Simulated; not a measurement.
A run of the program:

File input.yaml:

```yaml
crystal:
  lattice:
    - [3.61051776, 0.0, 0.0]
    - [0.0, 2.24279581, 2.99123466]
    - [0.0, -2.24279581, 2.99123466]
  atoms:
    - { symbol: "Y", position: [0.0, 0.00313647, 0.00313647] }
    - { symbol: Ni, position: [0.5, 0.61343209, 0.61343209], spin: 1.0 }
    - { symbol: C, position: [0.5, 0.15059106, 0.45584038] }
    - { symbol: C, position: [0.5, 0.45584038, 0.15059106] }
hamiltonian:
  xc: pbe
  pseudopotentials: { kind: paw }
magnetization:
  spin_polarized: true
kpoints:
  mp_grid: { grid: [7, 8, 8] }
scf:
  occupations: { method: gaussian, width: 0.025 }
output:
  forces: true
  stress: true
  eigenvalues: true
  write_density: true
  write_potential: true
  elf: true
  volumetric_format: npy
```

Potentials or basis: built-in PAW.

The run is started by

```console
$ dft run input.yaml --threads 2 --pin off --max-ram 5632MiB --backend cpu --events-out ev --progress --plain --runs-dir out
```

Hardware: 2 threads of Intel(R) Xeon(R) 6975P-C (Granite Rapids) (shared host).

How long does it take, and how much memory?

Wall time 8.5 s on 2 threads of Intel(R) Xeon(R) 6975P-C (Granite Rapids), with other jobs on the host, peak memory 0.56 GiB. Counts: scf iterations 13, plane waves 955, k points 84, bands 23.
